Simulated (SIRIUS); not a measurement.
# TaRu (P4/mmm) in SIRIUS: equation of state

Aim: energy against volume of TaRu in PBEsol, for its equilibrium volume and stiffness.

Program: SIRIUS 7.12.0. These are calculated values, not measurements. Logs are shortened: lines on timing, memory, paths and dates and some standing lists are left out, and cuts for length are marked. The log counts tension as positive stress, the text compression.

### Step 1. The structure

Symmetry: P4/mmm, No. 123, tetragonal system. Conventional cell: a = 3.053 Å, b = 3.053 Å, c = 3.389 Å, α = 90.00°, β = 90.00°, γ = 90.00°. Around Ta (site symmetry 4/mmm) lie 8 Ru at 2.74 Å and 4 Ta at 3.05 Å. Ru (site symmetry 4/mmm) is surrounded by 8 Ta at 2.74 Å and 4 Ru at 3.05 Å.

### Step 2. Equation of state, PBEsol, 14.85 Å³/atom (volume scaled by 0.94)

Input file sirius.json:

```json
{
  "control": {
    "processing_unit": "cpu",
    "std_evp_solver_name": "lapack",
    "gen_evp_solver_name": "lapack",
    "verbosity": 2,
    "print_forces": false,
    "ortho_rf": true,
    "use_second_variation": true,
    "rmt_max": 3.0,
    "num_bands_to_print": 24,
    "save_wf": true
  },
  "parameters": {
    "electronic_structure_method": "full_potential_lapwlo",
    "xc_functionals": ["XC_GGA_X_PBE_SOL", "XC_GGA_C_PBE_SOL"],
    "core_relativity": "dirac",
    "valence_relativity": "iora",
    "num_fv_states": 33,
    "smearing": "fermi_dirac",
    "smearing_width": 0.0018374661,
    "pw_cutoff": 20,
    "gk_cutoff": 3.61,
    "lmax_apw": 11,
    "lmax_rho": 8,
    "lmax_pot": 8,
    "num_mag_dims": 0,
    "auto_rmt": 0,
    "ngridk": [9, 9, 8],
    "shiftk": [0, 0, 0],
    "num_dft_iter": 80,
    "energy_tol": 1e-07,
    "density_tol": 1e-05,
    "use_symmetry": true
  },
  "settings": {"tol_ne": 1e-10},
  "iterative_solver": {"type": "exact"},
  "mixer": {"type": "anderson", "beta": 0.5, "max_history": 8},
  "unit_cell": {
    "lattice_vectors": [[5.6515593043, 0.0, 0.0], [0.0, 5.6515593043, 0.0], [0.0, 0.0, 6.2735455231]],
    "atom_types": ["Ru", "Ta"],
    "atom_files": {"Ru": "Ru.json", "Ta": "Ta.json"},
    "atoms": {"Ru": [[0.0, 0.0, 0.0]], "Ta": [[0.5, 0.5, 0.5]]}
  }
}
```

Input file Ru.json:

```json
{
  "name": "ruthenium",
  "symbol": "Ru",
  "number": 44,
  "mass": 101.07,
  "rmin": 1e-06,
  "rmt": 2.45,
  "nrmt": 800,
  "rinf": 16.17,
  "core": "1s2s2p3s3p3d",
  "valence": [
    {"basis": [{"enu": 0.29, "dme": 0, "n": 0, "auto": 0}, {"enu": 0.29, "dme": 1, "n": 0, "auto": 0}]},
    {"l": 0, "n": 1, "basis": [{"enu": 0.39, "dme": 0, "n": 0, "auto": 0}]},
    {"l": 1, "n": 2, "basis": [{"enu": 0.39, "dme": 0, "n": 0, "auto": 0}]},
    {"l": 2, "n": 3, "basis": [{"enu": 0.39, "dme": 0, "n": 0, "auto": 0}]},
    {"l": 3, "n": 4, "basis": [{"enu": 0.39, "dme": 0, "n": 0, "auto": 0}]}
  ],
  "lo": [
    {"l": 0, "basis": [{"enu": 0.39, "dme": 0, "n": 0, "auto": 0}, {"enu": 0.39, "dme": 1, "n": 0, "auto": 0}]},
    {
      "l": 0,
      "basis": [{"enu": -2.2455, "dme": 0, "n": 4, "auto": 1}, {"enu": -2.2455, "dme": 1, "n": 4, "auto": 1}]
    },
    {
      "l": 0,
      "basis": [{"enu": -2.2455, "dme": 1, "n": 4, "auto": 1}, {"enu": 0.39, "dme": 0, "n": 0, "auto": 0}]
    },
    {"l": 0, "basis": [{"enu": 0.39, "dme": 0, "n": 0, "auto": 0}, {"enu": 3.0556, "dme": 0, "n": 0, "auto": 0}]},
    {"l": 1, "basis": [{"enu": 0.39, "dme": 0, "n": 0, "auto": 0}, {"enu": 0.39, "dme": 1, "n": 0, "auto": 0}]},
    {
      "l": 1,
      "basis": [{"enu": -1.1522, "dme": 0, "n": 4, "auto": 1}, {"enu": -1.1522, "dme": 1, "n": 4, "auto": 1}]
    },
    {
      "l": 1,
      "basis": [{"enu": -1.1522, "dme": 1, "n": 4, "auto": 1}, {"enu": 0.39, "dme": 0, "n": 0, "auto": 0}]
    },
    {"l": 1, "basis": [{"enu": 0.39, "dme": 0, "n": 0, "auto": 0}, {"enu": 3.4554, "dme": 0, "n": 0, "auto": 0}]},
    {"l": 2, "basis": [{"enu": 0.39, "dme": 0, "n": 0, "auto": 0}, {"enu": 0.39, "dme": 1, "n": 0, "auto": 0}]},
    {"l": 2, "basis": [{"enu": 0.39, "dme": 1, "n": 0, "auto": 0}, {"enu": 0.39, "dme": 2, "n": 0, "auto": 0}]},
    {"l": 2, "basis": [{"enu": 0.39, "dme": 0, "n": 0, "auto": 0}, {"enu": 2.9889, "dme": 0, "n": 0, "auto": 0}]},
    {"l": 3, "basis": [{"enu": 0.39, "dme": 0, "n": 0, "auto": 0}, {"enu": 0.39, "dme": 1, "n": 0, "auto": 0}]},
    {"l": 3, "basis": [{"enu": 0.39, "dme": 0, "n": 0, "auto": 0}, {"enu": 3.2888, "dme": 0, "n": 0, "auto": 0}]}
  ],
  "free_atom": [... radial grid and density of the free atom, the start of the SCF ...]
}
```

Input file Ta.json:

```json
{
  "name": "tantalum",
  "symbol": "Ta",
  "number": 73,
  "mass": 180.94788,
  "rmin": 1e-06,
  "rmt": 2.55,
  "nrmt": 800,
  "rinf": 15.8,
  "core": "1s2s2p3s3p3d4s4p4d",
  "valence": [
    {"basis": [{"enu": 0.29, "dme": 0, "n": 0, "auto": 0}, {"enu": 0.29, "dme": 1, "n": 0, "auto": 0}]},
    {"l": 0, "n": 1, "basis": [{"enu": 0.39, "dme": 0, "n": 0, "auto": 0}]},
    {"l": 1, "n": 2, "basis": [{"enu": 0.39, "dme": 0, "n": 0, "auto": 0}]},
    {"l": 2, "n": 3, "basis": [{"enu": 0.39, "dme": 0, "n": 0, "auto": 0}]},
    {"l": 3, "n": 4, "basis": [{"enu": 0.39, "dme": 0, "n": 0, "auto": 0}]},
    {"l": 4, "n": 5, "basis": [{"enu": 0.39, "dme": 0, "n": 0, "auto": 0}]}
  ],
  "lo": [
    {"l": 0, "basis": [{"enu": 0.39, "dme": 0, "n": 0, "auto": 0}, {"enu": 0.39, "dme": 1, "n": 0, "auto": 0}]},
    {
      "l": 0,
      "basis": [{"enu": -2.1472, "dme": 0, "n": 5, "auto": 1}, {"enu": -2.1472, "dme": 1, "n": 5, "auto": 1}]
    },
    {
      "l": 0,
      "basis": [{"enu": -2.1472, "dme": 1, "n": 5, "auto": 1}, {"enu": 0.39, "dme": 0, "n": 0, "auto": 0}]
    },
    {"l": 0, "basis": [{"enu": 0.39, "dme": 0, "n": 0, "auto": 0}, {"enu": 2.8506, "dme": 0, "n": 0, "auto": 0}]},
    {"l": 1, "basis": [{"enu": 0.39, "dme": 0, "n": 0, "auto": 0}, {"enu": 0.39, "dme": 1, "n": 0, "auto": 0}]},
    {
      "l": 1,
      "basis": [{"enu": -0.9203, "dme": 0, "n": 5, "auto": 1}, {"enu": -0.9203, "dme": 1, "n": 5, "auto": 1}]
    },
    {
      "l": 1,
      "basis": [{"enu": -0.9203, "dme": 1, "n": 5, "auto": 1}, {"enu": 0.39, "dme": 0, "n": 0, "auto": 0}]
    },
    {"l": 1, "basis": [{"enu": 0.39, "dme": 0, "n": 0, "auto": 0}, {"enu": 3.2197, "dme": 0, "n": 0, "auto": 0}]},
    {"l": 2, "basis": [{"enu": 0.39, "dme": 0, "n": 0, "auto": 0}, {"enu": 0.39, "dme": 1, "n": 0, "auto": 0}]},
    {"l": 2, "basis": [{"enu": 0.39, "dme": 1, "n": 0, "auto": 0}, {"enu": 0.39, "dme": 2, "n": 0, "auto": 0}]},
    {"l": 2, "basis": [{"enu": 0.39, "dme": 0, "n": 0, "auto": 0}, {"enu": 2.7891, "dme": 0, "n": 0, "auto": 0}]},
    {"l": 3, "basis": [{"enu": 0.39, "dme": 0, "n": 0, "auto": 0}, {"enu": 0.39, "dme": 1, "n": 0, "auto": 0}]},
    {
      "l": 3,
      "basis": [{"enu": -0.3947, "dme": 0, "n": 4, "auto": 1}, {"enu": -0.3947, "dme": 1, "n": 4, "auto": 1}]
    },
    {
      "l": 3,
      "basis": [{"enu": -0.3947, "dme": 1, "n": 4, "auto": 1}, {"enu": 0.39, "dme": 0, "n": 0, "auto": 0}]
    },
    {"l": 3, "basis": [{"enu": 0.39, "dme": 0, "n": 0, "auto": 0}, {"enu": 3.9579, "dme": 0, "n": 0, "auto": 0}]},
    {"l": 4, "basis": [{"enu": 0.39, "dme": 0, "n": 0, "auto": 0}, {"enu": 0.39, "dme": 1, "n": 0, "auto": 0}]},
    {"l": 4, "basis": [{"enu": 0.39, "dme": 0, "n": 0, "auto": 0}, {"enu": 3.3427, "dme": 0, "n": 0, "auto": 0}]}
  ],
  "free_atom": [... radial grid and density of the free atom, the start of the SCF ...]
}
```

Input file sirius_start.json:

```json
{
  "control": {
    "processing_unit": "cpu",
    "std_evp_solver_name": "lapack",
    "gen_evp_solver_name": "lapack",
    "verbosity": 1,
    "print_forces": false,
    "ortho_rf": true,
    "use_second_variation": true,
    "rmt_max": 3.0,
    "num_bands_to_print": 24,
    "save_wf": false
  },
  "parameters": {
    "electronic_structure_method": "full_potential_lapwlo",
    "xc_functionals": ["XC_LDA_X", "XC_LDA_C_PW"],
    "core_relativity": "dirac",
    "valence_relativity": "iora",
    "num_fv_states": 33,
    "smearing": "fermi_dirac",
    "smearing_width": 0.0055123983,
    "pw_cutoff": 20,
    "gk_cutoff": 2.89,
    "lmax_apw": 11,
    "lmax_rho": 8,
    "lmax_pot": 8,
    "num_mag_dims": 0,
    "auto_rmt": 0,
    "ngridk": [4, 4, 3],
    "shiftk": [0, 0, 0],
    "num_dft_iter": 30,
    "energy_tol": 0.01,
    "density_tol": 0.05,
    "use_symmetry": true
  },
  "settings": {"tol_ne": 1e-10},
  "iterative_solver": {"type": "exact"},
  "mixer": {"type": "anderson", "beta": 0.5, "max_history": 8},
  "unit_cell": {
    "lattice_vectors": [[5.6515593043, 0.0, 0.0], [0.0, 5.6515593043, 0.0], [0.0, 0.0, 6.2735455231]],
    "atom_types": ["Ru", "Ta"],
    "atom_files": {"Ru": "Ru.json", "Ta": "Ta.json"},
    "atoms": {"Ru": [[0.0, 0.0, 0.0]], "Ta": [[0.5, 0.5, 0.5]]}
  }
}
```

Potentials or basis: all-electron FP-LAPW, apw+lo standard.

Run with:

```sh
> OMP_NUM_THREADS=1 sirius.scf --input=sirius_start.json --output=start.json
> OMP_NUM_THREADS=1 sirius.scf --input=sirius.json --output=output.json --task=1
```

The program printed:

```text
[info] SIRIUS version : 7.12.0
[info] number of MPI ranks           : 1
[info] MPI grid                      : 1 1
[info] maximum number of OMP threads : 1
[fft] FFT context for density and potential
[fft] =====================================
[fft]   plane wave cutoff                     : 20
[fft]   grid size                             : 40 40 45   total : 72000
[fft]   grid limits                           : -19 20   -19 20   -22 22
[fft]   number of G-vectors within the cutoff : 26995
[fft]   number of G-shells                    : 2004
[fft] FFT context for coarse grid
[fft] =====================================
[fft]   plane wave cutoff                     : 7.22
[fft]   grid size                             : 15 15 18   total : 4050
[fft]   grid limits                           : -7 7   -7 7   -8 9
[fft]   number of G-vectors within the cutoff : 1295
[fft]   number of G-shells                    : 127
[unit cell] lattice vectors
[unit cell]   a1 :       5.6515593043      0.0000000000      0.0000000000
[unit cell]   a2 :       0.0000000000      5.6515593043      0.0000000000
[unit cell]   a3 :       0.0000000000      0.0000000000      6.2735455231
[unit cell] reciprocal lattice vectors
[unit cell]   b1 :       1.1117613687      0.0000000000      0.0000000000
[unit cell]   b2 :       0.0000000000      1.1117613687      0.0000000000
[unit cell]   b3 :       0.0000000000      0.0000000000      1.0015365767
[unit cell] unit cell volume :       200.37781296 [a.u.^3]
[unit cell] 1/sqrt(omega)    :         0.07064398
[unit cell] MT volume        :       131.05677353 (65.40%)
[unit cell] IT volume        :        69.32103942 (34.60%)
[unit cell] number of atom types : 2
[unit cell] type id : 0 symbol : Ru mt_radius :   2.450000 num_atoms : 1
[... 452 lines left out ...]
[diagonalize] ik:   71   -2.171361   -2.028027   -1.077939   -1.075131   -1.072461   -0.805734   -0.798397   -0.795357   -0.262275   -0.261964   -0.261624   -0.261435   -0.261392   -0.261273   -0.260844    0.298660    0.307375    0.349785    0.350391    0.441834    0.444618    0.476563    0.527792    0.564628
[diagonalize] ik:   72   -2.171294   -2.027903   -1.075747   -1.075180   -1.074721   -0.802526   -0.801400   -0.798820   -0.261890   -0.261886   -0.261871   -0.261492   -0.261461   -0.261429   -0.260821    0.326147    0.336726    0.361867    0.367772    0.382794    0.393216    0.482144    0.529862    0.600191
[diagonalize] ik:   73   -2.171164   -2.027665   -1.077221   -1.075053   -1.074411   -0.806084   -0.802025   -0.798733   -0.262124   -0.261822   -0.261802   -0.261555   -0.261495   -0.261333   -0.260689    0.333673    0.341087    0.351212    0.353529    0.401366    0.409286    0.483465    0.524252    0.605781
[diagonalize] ik:   74   -2.171036   -2.027430   -1.076785   -1.076700   -1.073946   -0.806389   -0.806211   -0.798962   -0.262062   -0.262059   -0.261752   -0.261635   -0.261380   -0.261377   -0.260577    0.345622    0.349106    0.364679    0.374190    0.383737    0.385928    0.488013    0.519375    0.628987
[generate_core_charge_density] atom class : 0
[generate_core_charge_density]   n,l,k : 1 0 1  energy :        -804.67152353
[generate_core_charge_density]   n,l,k : 2 0 1  energy :        -115.13875008
[generate_core_charge_density]   n,l,k : 2 1 1  energy :        -106.35981259
[generate_core_charge_density]   n,l,k : 2 1 2  energy :        -101.55271211
[generate_core_charge_density]   n,l,k : 3 0 1  energy :         -19.74624648
[generate_core_charge_density]   n,l,k : 3 1 1  energy :         -16.34109910
[generate_core_charge_density]   n,l,k : 3 1 2  energy :         -15.52524154
[generate_core_charge_density]   n,l,k : 3 2 2  energy :          -9.49317280
[generate_core_charge_density]   n,l,k : 3 2 3  energy :          -9.33414485
[generate_core_charge_density] atom class : 1
[generate_core_charge_density]   n,l,k : 1 0 1  energy :       -2470.96764060
[... 42 lines left out ...]
[find] valence_eval_sum               :     -17.81658366
[find] core_eval_sum                  :  -12226.31222847
[find] kinetic energy                 :   22247.66271637
[find] enuc                           :  -25000.82661257
[find] <rho|V^{XC}>                   :    -585.08402972
[find] <rho|E^{XC}>                   :    -444.55400265
[find] <mag|B^{XC}>                   :       0.00000000
[find] <rho|V^{H}>                    :  -33906.70749879
[find] smearing (-TS)                 :      -0.00076689
[find] SCF correction                 :       0.00001167
[find] Total energy                   :  -20151.07163657 (Ha),  -40302.14327315 (Ry)
[find] Free energy (E-TS)             :  -20151.07240346 (Ha),  -40302.14480693 (Ry)
[find] band gap (eV)                  :       0.00000000
[find] Efermi                         :       0.50648907
[find] iteration : 10, RMS (target) : 2.5991e-06 (1.0000e-05) , energy difference (target) : 4.3437e-09 (1.0000e-07)
[find] converged after 11 SCF iterations!
[find] Charges and magnetic moments
[find] --------------------------------------------------------------------------------
[find] atom      charge    core leakage
[find] --------------------------------------------------------------------------------
[find]    0   42.782021    1.305439e-07
[find]    1   71.156162    1.247976e-06
[find] total core leakage    : 1.37852000e-06
[find] interstitial charge   : 3.061811
[find] total charge          : 116.999994
[find] Energy
[find] --------------------------------------------------------------------------------
[find] valence_eval_sum               :     -17.81658366
[find] core_eval_sum                  :  -12226.31222847
[find] kinetic energy                 :   22247.66271637
[find] enuc                           :  -25000.82661257
[find] <rho|V^{XC}>                   :    -585.08402972
[find] <rho|E^{XC}>                   :    -444.55400265
[find] <mag|B^{XC}>                   :       0.00000000
[find] <rho|V^{H}>                    :  -33906.70749879
[find] smearing (-TS)                 :      -0.00076689
[find] SCF correction                 :       0.00001167
[find] Total energy                   :  -20151.07163657 (Ha),  -40302.14327315 (Ry)
[find] Free energy (E-TS)             :  -20151.07240346 (Ha),  -40302.14480693 (Ry)
[find] band gap (eV)                  :       0.00000000
[find] Efermi                         :       0.50648907
```

Wall time 1.9 min (1 thread of Arm Neoverse V2, shared host); peak memory 0.55 GiB.

Results:

```
Free energy                                       : -548338.6144 eV
Band gap on the k mesh                            : none (metal or under the smearing width)
All electrons inside the program's atomic spheres : Ta 71.16; Ru 42.78 (radii Ru 2.45, Ta 2.55 bohr)
```

(Continued in part 2 of 4.)
